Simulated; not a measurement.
**Field gradients of SiS2 from run to run**

Cell of run 1: a computed structure from the Materials Project (it need not be an observed phase), atoms as given.

```cif
data_SiS2
_symmetry_space_group_name_H-M 'P2_1/c'
_symmetry_Int_Tables_number 14
_cell_length_a 6.4240
_cell_length_b 7.9469
_cell_length_c 5.8796
_cell_angle_alpha 90.000
_cell_angle_beta 104.074
_cell_angle_gamma 90.000
loop_
_atom_site_label
_atom_site_type_symbol
_atom_site_symmetry_multiplicity
_atom_site_Wyckoff_symbol
_atom_site_fract_x
_atom_site_fract_y
_atom_site_fract_z
Si Si 4 e 0.1166 0.3645 0.6126
S5 S 4 e 0.2214 0.6032 0.5144
S9 S 4 e 0.2423 0.1464 0.4842
```

One atom of each set is listed.

All runs are DFT with the program (plane waves and PAW, scalar-relativistic unless spin–orbit coupling is named, Γ-centred meshes, Fermi–Dirac smearing where given) in this cell.

Run 1: PBE, atoms as given; 420 eV, 5×4×5 k-points, smearing 0.02 eV.
Run 2: r2SCAN, atoms as given; 500 eV, 5×4×5 k-points, smearing 0.02 eV.
Run 3: PBE, gradients read without the response of the cores, atoms as given; 420 eV, 5×4×5 k-points, smearing 0.02 eV.

```
run  Si V_zz (η)    S5 V_zz (η)    S9 V_zz (η)
  1  0.70 (0.64)  -12.97 (0.66)  -13.77 (0.76)
  2  0.73 (0.65)  -12.86 (0.66)  -13.57 (0.77)
  3            ?              ?              ?
```

V_zz in 10²¹ V/m².

Task: Estimate the row of run 3.

Result: Si: 0.68 (0.66); S5: -12.73 (0.67); S9: -13.51 (0.76). It lies nearest to run 2, from whose tensors on these sites it differs by 0.18 at most (largest principal value of the difference, on S5). Taken one at a time, the response of the cores moves the tensors on these sites by up to 0.26 (largest principal value of the change, on S9), the functional (r2SCAN with its higher cutoff) by 0.22 (S9).

In runs 1, 3 the atoms aren't at the calculated equilibrium (largest force 0.34, 0.34 eV/Å).

Time and hardware: 3 timed runs behind this (inputs of 12 atoms) needed 19 to 40 s of wall time each, on one thread of Intel Xeon 6975P-C (Granite Rapids). Launch command: `dft run input.yaml --threads 1 --pin off --max-ram 2560MiB --backend cpu --events-out ev --progress --plain --runs-dir out`. The hosts were shared with other jobs. The program was a development build.
